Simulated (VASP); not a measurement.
# Mg3Sb2 (P-3m1) in VASP: further runs

The runs below take Mg3Sb2 through band structure, with PW91, PBE.

All numbers are computed with VASP 6.6.1; they aren't measurements. Logs are shortened: lines on timing, memory, paths and dates and some standing lists are left out, and cuts for length are marked.

## 1. The structure

The structure is trigonal, space group P-3m1 (No. 164). The conventional cell has a = 4.582 Å, b = 4.582 Å, c = 7.244 Å, α = 90.00°, β = 90.00°, γ = 120.00°. Sb (site symmetry 3m) is surrounded by 7 Mg at 2.82 to 3.15 Å. Around Mg (site symmetry -3m) lie 6 Sb at 3.15 Å. Around Mg (site symmetry 3m) lie 4 Sb at 2.82 to 2.86 Å.

## 2. Band structure, PW91

Contents of POSCAR:

```
Mg3Sb2
1.0
    4.5820000000      0.0000000000      0.0000000000
   -2.2910000000      3.9681284001      0.0000000000
    0.0000000000      0.0000000000      7.2440000000
Sb Mg
2 3
Direct
    0.6666666667      0.3333333333      0.7650000000
    0.3333333333      0.6666666667      0.2350000000
    0.0000000000      0.0000000000      0.0000000000
    0.6666666667      0.3333333333      0.3700000000
    0.3333333333      0.6666666667      0.6300000000
```

Contents of INCAR.step1:

```
  PREC = Accurate
  ENCUT = 520
  EDIFF = 1E-6
  ISMEAR = -1
  SIGMA = 0.05
  LREAL = F
  LASPH = T
  NELM = 60
  ALGO = Normal
  ISIF = 2
  LWAVE = F
  LCHARG = T
  GGA = 91
  NBANDS = 16
```

Contents of KPOINTS.step1:

```
Automatic mesh
0
Gamma
  7 7 4
```

Contents of INCAR.step2:

```
  PREC = Accurate
  ENCUT = 520
  EDIFF = 1E-6
  ISMEAR = 0
  SIGMA = 0.05
  LREAL = F
  LASPH = T
  NELM = 60
  ALGO = Normal
  ISIF = 2
  LWAVE = F
  LCHARG = F
  GGA = 91
  NBANDS = 16
  ICHARG = 11
```

Contents of KPOINTS.step2:

```
path GMKGALHA,LM,KH
10
line-mode
reciprocal
 0.0000000000  0.0000000000  0.0000000000  G
 0.5000000000  0.0000000000  0.0000000000  M

 0.5000000000  0.0000000000  0.0000000000  M
 0.3333333333  0.3333333333  0.0000000000  K

 0.3333333333  0.3333333333  0.0000000000  K
 0.0000000000  0.0000000000  0.0000000000  G

 0.0000000000  0.0000000000  0.0000000000  G
 0.0000000000  0.0000000000  0.5000000000  A

 0.0000000000  0.0000000000  0.5000000000  A
 0.5000000000  0.0000000000  0.5000000000  L

 0.5000000000  0.0000000000  0.5000000000  L
 0.3333333333  0.3333333333  0.5000000000  H

 0.3333333333  0.3333333333  0.5000000000  H
 0.0000000000  0.0000000000  0.5000000000  A

 0.5000000000  0.0000000000  0.5000000000  L
 0.5000000000  0.0000000000  0.0000000000  M

 0.3333333333  0.3333333333  0.0000000000  K
 0.3333333333  0.3333333333  0.5000000000  H
```

Potentials or basis: VASP PAW PBE potentials, release 64 (Sb, Mg).

Launch:

```sh
$ cat potpaw_PBE.64/Sb/POTCAR potpaw_PBE.64/Mg/POTCAR > POTCAR
$ cp INCAR.step1 INCAR
$ cp KPOINTS.step1 KPOINTS
$ mpirun -np 1 vasp_std > vasp.out
$ cp INCAR.step2 INCAR
$ cp KPOINTS.step2 KPOINTS
$ mpirun -np 1 vasp_std > vasp.out
```

OUTCAR:

```text
PREC = Accurate
   ENCUT = 520
   EDIFF = 1E-6
   ISMEAR = 0
   LREAL = F
   LASPH = T
   NELM = 60
   ISIF = 2
   GGA = 91
   ICHARG = 11

 ion  position               nearest neighbor table
   1  0.667  0.333  0.765-   5 2.82   5 2.82   5 2.82   4 2.86   3 3.15   3 3.15   3 3.15
   2  0.333  0.667  0.235-   4 2.82   4 2.82   4 2.82   5 2.86   3 3.15   3 3.15   3 3.15
   3  0.000  0.000  0.000-   1 3.15   2 3.15   2 3.15   1 3.15   1 3.15   2 3.15
   4  0.667  0.333  0.370-   2 2.82   2 2.82   2 2.82   1 2.86   5 3.25   5 3.25   5 3.25
   5  0.333  0.667  0.630-   1 2.82   1 2.82   1 2.82   2 2.86   4 3.25   4 3.25   4 3.25

  LATTYP: Found a hexagonal cell.
 ALAT       =     4.5820000000
 C/A-ratio  =     1.5809690092

  Lattice vectors:

 A1 = (   4.5820000000,   0.0000000000,   0.0000000000)
 A2 = (  -2.2910000000,   3.9681284001,   0.0000000000)
 A3 = (   0.0000000000,   0.0000000000,   7.2440000000)

Analysis of symmetry for initial positions (statically):
=====================================================================
 Subroutine PRICEL returns:
 Original cell was already a primitive cell.

 Routine SETGRP: Setting up the symmetry group for a
 hexagonal supercell.

 Subroutine GETGRP returns: Found 12 space group operations
 (whereof 12 operations were pure point group operations)
 out of a pool of 24 trial point group operations.

The static configuration has the point symmetry D_3d.

Analysis of symmetry for dynamics (positions and initial velocities):
=====================================================================
 Subroutine PRICEL returns:
 Original cell was already a primitive cell.

 Routine SETGRP: Setting up the symmetry group for a
 hexagonal supercell.

 Subroutine GETGRP returns: Found 12 space group operations
 (whereof 12 operations were pure point group operations)
 out of a pool of 24 trial point group operations.

The dynamic configuration has the point symmetry D_3d.

 Subroutine INISYM returns: Found 12 space group operations
 (whereof 12 operations are pure point group operations),
 and found     1 'primitive' translations

----------------------------------------------------------------------------------------

                                     Primitive cell

  volume of cell :     131.7101

  direct lattice vectors                    reciprocal lattice vectors
     4.582000000  0.000000000  0.000000000     0.218245308  0.126003987  0.000000000
    -2.291000000  3.968128400  0.000000000     0.000000000  0.252007974  0.000000000
     0.000000000  0.000000000  7.244000000     0.000000000  0.000000000  0.138045279

  length of vectors
     4.582000000  4.582000000  7.244000000     0.252007974  0.252007974  0.138045279

  position of ions in fractional coordinates (direct lattice)
     0.666666667  0.333333333  0.765000000
     0.333333333  0.666666667  0.235000000
     0.000000000  0.000000000  0.000000000
     0.666666667  0.333333333  0.370000000
     0.333333333  0.666666667  0.630000000

  ion indices of the primitive-cell ions
   primitive index   ion index
                 1           1
                 2           2
                 3           3
                 4           4
                 5           5

----------------------------------------------------------------------------------------

 KPOINTS: path GMKGALHA,LM,KH

Interpolating k-points between supplied coordinates.

 Line segments in fractional coordinates (reciprocal lattice):
    0.000000  0.000000  0.000000  ...  0.500000  0.000000  0.000000
    0.500000  0.000000  0.000000  ...  0.333333  0.333333  0.000000
    0.333333  0.333333  0.000000  ...  0.000000  0.000000  0.000000
    0.000000  0.000000  0.000000  ...  0.000000  0.000000  0.500000
    0.000000  0.000000  0.500000  ...  0.500000  0.000000  0.500000
    0.500000  0.000000  0.500000  ...  0.333333  0.333333  0.500000
    0.333333  0.333333  0.500000  ...  0.000000  0.000000  0.500000
    0.500000  0.000000  0.500000  ...  0.500000  0.000000  0.000000
    0.333333  0.333333  0.000000  ...  0.333333  0.333333  0.500000

 Generated    10 points on each line segment, for a total of     90 k-points:

 Following reciprocal coordinates:
            Coordinates               Weight
  0.000000  0.000000  0.000000      0.011111
  0.055556  0.000000  0.000000      0.011111
  0.111111  0.000000  0.000000      0.011111
  0.166667  0.000000  0.000000      0.011111
  0.222222  0.000000  0.000000      0.011111
  0.277778  0.000000  0.000000      0.011111
[... 16 lines left out ...]
  0.259259  0.259259  0.000000      0.011111
  0.222222  0.222222  0.000000      0.011111
 [... further k-points ...]
   k-points           NKPTS =     90   k-points in BZ     NKDIM =     90   number of bands    NBANDS=     16
   number of dos      NEDOS =    301   number of ions     NIONS =      5
   total plane-waves  NPLWV =  69984
   dimension x,y,z NGX =    36 NGY =   36 NGZ =   54
   dimension x,y,z NGXF=    72 NGYF=   72 NGZF=  108
   ions per type =               2   3
   NGX,Y,Z   is equivalent  to a cutoff of  13.06, 13.06, 12.39 a.u.
   NGXF,Y,Z  is equivalent  to a cutoff of  26.12, 26.12, 24.79 a.u.
 SYSTEM =  unknown system
   PREC   = accura    normal or accurate (medium, high low for compatibility)
   ISTART =      0    job   : 0-new  1-cont  2-samecut
   ICHARG =     11    charge: 1-file 2-atom 10-const
   ISPIN  =      1    spin polarized calculation?
   LNONCOLLINEAR =      F non collinear calculations
   LSORBIT =      F    spin-orbit coupling
   LASPH  =      T    aspherical Exc in radial PAW
   ENCUT  =  520.0 eV  38.22 Ry    6.18 a.u.   8.52  8.52 13.47*2*pi/ulx,y,z
   NELM   =     60;   NELMIN=  2; NELMDL=  0     # of ELM steps
   EDIFF  = 0.1E-05   stopping-criterion for ELM
   LREAL  =      F    real-space projection
   EDIFFG = 0.1E-04   stopping-criterion for IOM
   NSW    =      0    number of steps for IOM
   IBRION =     -1    ionic relax: 0-MD 1-quasi-New 2-CG
   NFREE  =      0    steps in history (QN), initial steepest desc. (CG)
   ISIF   =      2    stress and relaxation
   ISYM   =      2    0-nonsym 1-usesym 2-fastsym
   POTIM  = 0.5000    time-step for ionic-motion
   TEBEG  =    0.0;   TEEND  =   0.0 temperature during run
   PSTRESS=    0.0 pullay stress
   NELECT =      16.0000    total number of electrons
   NUPDOWN=      -1.0000    fix difference up-down
   EMIN   =  10.00;   EMAX   =-10.00  energy-range for DOS
   EFERMI =   0.00;   METHOD = LEGACY
   ISMEAR =     0;   SIGMA  =   0.05  broadening in eV -4-tet -1-fermi 0-gaus
   EFERMI_NEDOS =   21; number of points for ismear=-14 and -15
   IALGO  =     38    algorithm
   IMIX   =      4    mixing-type and parameters
     AMIX     =   0.40;   BMIX     =  1.00
     AMIX_MAG =   1.60;   BMIX_MAG =  1.00
  volume/ion in A,a.u.               =      26.34       177.76
  Fermi-wavevector in a.u.,A,eV,Ry     =   0.810790  1.532171  8.944205  0.657381
  Thomas-Fermi vector in A             =   1.920030
   LORBIT       =      0    0 simple, 1 ext, 2 COOP (PROOUT), +10 PAW based schemes
   GGA     = 91    functional components
   LHFCALC =     F    Hartree Fock is set to
   AEXX    =    0.0000 exact exchange contribution
   IVDW    =     0    specifies the selected vdW correction
   LEPSILON=     F    determine dielectric tensor
   LRPA    =     F    only Hartree local field effects (RPA)
 non-spin polarized calculation
 Gauss-broadening in eV      SIGMA  =   0.05
  energy-cutoff  :      520.00
  volume of cell :      131.71
 maximum number of plane-waves:      3603
 NGX is ok and might be reduce to    36

 number of electron      15.9999999 magnetization

 Free energy of the ion-electron system (eV)
  ---------------------------------------------------
  ext. energy  EPLUGINS =         0.00000000
  ---------------------------------------------------
  free energy    TOTEN  =       -13.71700933 eV

  energy without entropy =      -13.71700890  energy(sigma->0) =      -13.71700912

 E-fermi :   4.4501     XC(G=0):  -8.7791

 val. band max:        4.3049100740   @ k =   0.0000   0.0000   0.0000
 cond. band min:       4.5948351945   @ k =   0.3333   0.3333   0.0000
 fundamental gap:      0.2899251205
 Fermi energy:         4.4500699285

 k-point     1 :       0.0000    0.0000    0.0000
  band No.  band energies     occupation
      1      -5.8806      2.00000
      2      -4.6668      2.00000
      3      -0.5095      2.00000
      4       3.2757      2.00000
      5       3.2757      2.00000
      6       3.9907      2.00000
[... 8 lines left out ...]
     15       8.4841      0.00000
     16       9.4309      0.00000

 k-point     2 :       0.0556    0.0000    0.0000
  band No.  band energies     occupation
      1      -5.8595      2.00000
      2      -4.6541      2.00000
      3      -0.4829      2.00000
      4       3.0400      2.00000
      5       3.2094      2.00000
      6       3.7426      2.00000
[... 8 lines left out ...]
     15       8.5080      0.00000
     16       9.1332      0.00000

 k-point     3 :       0.1111    0.0000    0.0000
  band No.  band energies     occupation
      1      -5.7969      2.00000
      2      -4.6175      2.00000
      3      -0.4036      2.00000
      4       2.5168      2.00000
      5       3.0470      2.00000
      6       3.2461      2.00000
[... 8 lines left out ...]
     15       8.5319      0.00000
     16       8.7677      0.00000
[... 362 lines left out ...]
 k-point    23 :       0.2593    0.2593    0.0000
  band No.  band energies     occupation
      1      -4.8068      2.00000
      2      -4.3492      2.00000
      3       0.2398      2.00000
      4       0.5916      2.00000
      5       1.0703      2.00000
      6       1.4278      2.00000
[... 8 lines left out ...]
     15       9.9736      0.00000
     16      10.3115      0.00000

 k-point    24 :       0.2222    0.2222    0.0000
  band No.  band energies     occupation
      1      -5.0231      2.00000
      2      -4.3415      2.00000
      3       0.4664      2.00000
      4       0.6599      2.00000
      5       0.7718      2.00000
      6       1.8005      2.00000
[... 8 lines left out ...]
     15       9.8371      0.00000
     16      10.1213      0.00000

 [... further k-points ...]

------------------------ aborting loop because EDIFF is reached ----------------------------------------

  FORCE on cell =-STRESS in cart. coord.  units (eV):
  Direction    XX          YY          ZZ          XY          YZ          ZX
  --------------------------------------------------------------------------------------
  -------------------------------------------------------------------------------------
  Total        3.1473790      3.1473790      1.9234843     -0.0000000      0.0000000      0.0000000
  in kB       38.2860344     38.2860344     23.3980667     -0.0000000      0.0000000      0.0000000
  external PRESSURE =      33.3233785 kB  Pullay stress =       0.0000000 kB

 VOLUME and BASIS-vectors are now :
 -----------------------------------------------------------------------------
  energy-cutoff  :      520.00
  volume of cell :      131.71
      direct lattice vectors                 reciprocal lattice vectors
     4.582000000  0.000000000  0.000000000     0.218245308  0.126003987  0.000000000
    -2.291000000  3.968128400  0.000000000     0.000000000  0.252007974  0.000000000
     0.000000000  0.000000000  7.244000000     0.000000000  0.000000000  0.138045279

 POSITION                                       TOTAL-FORCE (eV/Angst)
 -----------------------------------------------------------------------------------
      2.29100      1.32271      5.54166        -0.000000      0.000000      0.306044
     -0.00000      2.64542      1.70234         0.000000      0.000000     -0.306044
      0.00000      0.00000      0.00000        -0.000000      0.000000     -0.000000
      2.29100      1.32271      2.68028         0.000000      0.000000     -0.137175
     -0.00000      2.64542      4.56372        -0.000000      0.000000      0.137175
 -----------------------------------------------------------------------------------
    total drift:                               -0.000000      0.000000      0.000000

  FREE ENERGIE OF THE ION-ELECTRON SYSTEM (eV)
  ---------------------------------------------------
  free  energy   TOTEN  =       -13.7170093338 eV

  energy  without entropy=      -13.7170088974  energy(sigma->0) =      -13.71700912
```

Wall time 86 s (1 thread of AMD EPYC 9R45 (Zen 5), shared host); peak memory 0.33 GiB.

Results:

```yaml
Band_gap_on_the_k_mesh: 0.37 eV, indirect (least direct gap 1.20 eV)
Band_gap_along_the_path: 0.29 eV, indirect (least direct gap 1.20 eV)
```

Levels at the corners of the path, in eV from the valence-band top:
```tsv
point	band 5	band 6	band 7	band 8	band 9	band 10	band 11	band 12
Γ	-1.03	-0.31	-0.31	0.00	1.20	1.37	3.16	3.16
M	-3.13	-2.20	-2.16	-0.82	0.57	2.09	2.15	2.91
M	-3.13	-2.20	-2.16	-0.82	0.57	2.09	2.15	2.91
K	-3.50	-2.46	-2.46	-2.42	0.29	4.25	4.51	4.51
K	-3.50	-2.46	-2.46	-2.42	0.29	4.25	4.51	4.51
Γ	-1.03	-0.31	-0.31	0.00	1.20	1.37	3.16	3.16
Γ	-1.03	-0.31	-0.31	0.00	1.20	1.37	3.16	3.16
A	-0.77	-0.77	-0.60	-0.60	1.90	1.98	2.85	2.85
A	-0.77	-0.77	-0.60	-0.60	1.90	1.98	2.85	2.85
L	-1.67	-1.64	-1.59	-1.46	0.52	1.45	1.85	2.42
L	-1.67	-1.64	-1.59	-1.46	0.52	1.45	1.85	2.42
H	-3.80	-3.30	-0.94	-0.94	1.97	1.97	2.49	2.67
H	-3.80	-3.30	-0.94	-0.94	1.97	1.97	2.49	2.67
A	-0.77	-0.77	-0.60	-0.60	1.90	1.98	2.85	2.85
L	-1.67	-1.64	-1.59	-1.46	0.52	1.45	1.85	2.42
M	-3.13	-2.20	-2.16	-0.82	0.57	2.09	2.15	2.91
K	-3.50	-2.46	-2.46	-2.42	0.29	4.25	4.51	4.51
H	-3.80	-3.30	-0.94	-0.94	1.97	1.97	2.49	2.67
```

Caveat: the log is that of the step along the path at fixed density, whose energy, stress, charges and moments have no meaning; the PAW data sets were made with another functional, which shifts forces and pressure a little; spin-orbit coupling is left out, which moves the levels of the heavy elements.

(Part 1 of 3 ends here.)
